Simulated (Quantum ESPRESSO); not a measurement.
Crystal: Mn3Si.

```
CELL_PARAMETERS angstrom
0.00000 2.86100 2.86100
2.86100 0.00000 2.86100
2.86100 2.86100 0.00000
ATOMIC_POSITIONS crystal
Mn 0.75000 0.75000 0.75000
Mn 0.25000 0.25000 0.25000
Mn 0.50000 0.50000 0.50000
Si 0.00000 0.00000 0.00000
```

Base run:

| Property | Result |
| --- | --- |
| Program | Quantum ESPRESSO 7.5 |
| Functional | PBEsol |
| Potentials or basis | GBRV 1.5 PBEsol |
| Cutoff | 612 eV |
| Density cutoff | 4898 eV |
| k mesh | 7 × 7 × 7 |
| Occupations | fermi-dirac, width 0.05 eV |
| Spin | collinear spin, ferromagnetic start |
| Starting moments | [4.0, 4.0, 4.0, 0.0] μB |
| Hubbard terms | Mn d U = 5 eV |

Its results: band gap on the k mesh none (metal or under the smearing width); pressure 41.7 GPa; net moment 11.02 μB per cell; site moments Mn +3.49, +3.90; Si -0.21 μB.

The run is repeated on the same cell with these changes: hubbard terms from Mn d U = 5 eV to Mn d U = 1 eV. What comes out?

Band gap on the k mesh none (metal or under the smearing width); pressure -0.6 GPa; net moment 6.89 μB per cell; site moments Mn +2.60, +1.62; Si -0.11 μB.

Caveats: the U is typed as a test and isn't derived for this compound; the pressure on the cell as given is tens of GPa (some runs).

Run times: of two timed runs behind this (inputs of 4 atoms), the shorter took 1.9 min of wall time and the longer 2.2 min, on 2 MPI ranks of Arm Neoverse V2. The hosts were shared, so the times are rough.
